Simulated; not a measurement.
# TlCrS2: a single-point run

The task is a single-point run on TlCrS2. The structure is shown as the input types it.

Program: an electronic-structure code. Level of theory: DFT, PBE, PAW with the program's default frozen-core files, scalar-relativistic. These are calculated values, not measurements.

**1. The structure to begin with**

It takes space group R3m (No. 160, trigonal). The conventional cell has a = 3.416 Å, b = 3.416 Å, c = 21.164 Å, α = 90.00°, β = 90.00°, γ = 120.00°. Around Cr (site symmetry 3m) lie 6 S at 2.31 Å. Tl (site symmetry 3m) is surrounded by 6 S at 3.05 Å and 6 Tl at 3.42 Å. S (site symmetry 3m) has 3 Cr at 2.31 Å and 3 Tl at 3.05 Å in its first shell of neighbours.

Structure file:

```
Cr Tl S
1.0
     1.70795    0.98609    7.05451
    -1.70795    0.98609    7.05451
     0.00000   -1.97217    7.05451
Cr Tl S
1 1 2
Direct
  0.00000 0.00000 0.00000
  0.16670 0.16670 0.16670
  0.39000 0.39000 0.39000
  0.61000 0.61000 0.61000
```

**2. Running it**

Input file input.yaml:

```yaml
crystal:
  lattice:
    - [1.7079507214, 0.9860858088, 7.0545091036]
    - [-1.7079507214, 0.9860858088, 7.0545091036]
    - [0.0, -1.9721716175, 7.0545091036]
  atoms:
    - { symbol: Cr, position: [0.0, 0.0, 0.0], spin: 3.0 }
    - { symbol: Tl, position: [0.1667, 0.1667, 0.1667] }
    - { symbol: S, position: [0.39, 0.39, 0.39] }
    - { symbol: S, position: [0.61, 0.61, 0.61] }
magnetization:
  spin_polarized: true
kpoints:
  mp_grid: { grid: [11, 10, 12] }
scf:
  occupations: { method: fermi_dirac, width: 0.05 }
  lower_state_search: "off"
  max_iter: 75
hamiltonian:
  xc: pbe
  pseudopotentials: { kind: paw }
output:
  forces: true
  stress: true
  eigenvalues: true
  populations: true
```

On the command line:

```bash
dft run input.yaml --threads 2 --pin off --max-ram 6144MiB --backend cpu --events-out ev --progress --plain --runs-dir out
```

Q: Will this input give a usable result? If not, why, and what should change?

This run ends as converged, with warnings (symmetry narrowed by mesh). Its log warns: «crystal.symmetry: narrowed to the stabiliser of the k-point mesh — unitary ops 6 → 1; excluded 5 operations that carry a point of the 11×10×12 mesh (shift [0, 0 ...»

Look at the input: kpoints.mp_grid.grid is [11, 10, 12]. The risk: uneven k-mesh. It still converged here, which does not make the setting sound.

To check: set kpoints.mp_grid.grid to [11, 11, 11].

Time and hardware: of two timed runs behind this (inputs of 4 atoms), the shorter took 36 s of wall time and the longer 2.7 min, on 2 threads of Arm Neoverse V1. The hosts were shared with other jobs. The program was a development build.
